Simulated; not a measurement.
Two states of BaCoS$_{2}$

```
Ba Co S
1.0
     4.60068    0.00000    0.00000
     0.00000    8.99110    0.00000
    -0.03451    0.00000    4.59754
Ba Co S
2 2 4
Direct
  0.75000 0.19760 0.75000
  0.25000 0.80240 0.25000
  0.75000 0.59380 0.75000
  0.25000 0.40620 0.25000
  0.75000 0.84900 0.75000
  0.25000 0.15100 0.25000
  0.75000 0.50000 0.25000
  0.25000 0.50000 0.75000
```

Method: PBEsol, with U_eff = 6.31 eV on Co d (all-electron-ortho-atomic projectors); PAW, plane waves to 420 eV, 4×2×4 Γ-centred mesh, fermi-dirac occupations (width 0.1 eV), atoms fixed.

State A: Co3 up, Co4 up (collinear spin). State B: Co3 up, Co4 down (collinear spin).

Problem. Compare the two self-consistent states.

Solution. State B is lower by 3.3 meV an atom at zero smearing.

```csv
state,free energy (meV/atom),largest moment in a small sphere (μB),net moment (μB/cell),gap on mesh (eV),pressure (GPa),largest force (eV/Å)
A,3.4,2.55,6.00,0.28,-0.4,0.38
B,0.0,2.54,0.00,0.49,-0.6,0.35
```

Origin: a database entry at a rescaled volume. Caveats: gaps of Fe, Co and Ni magnets come out low on these datasets; the gap is not wide against the smearing.

Cost: of two timed runs behind this (inputs of 8 atoms), the shorter took 2.3 min of wall time and the longer 2.9 min, on one thread (processor not recorded). The program was a development build.
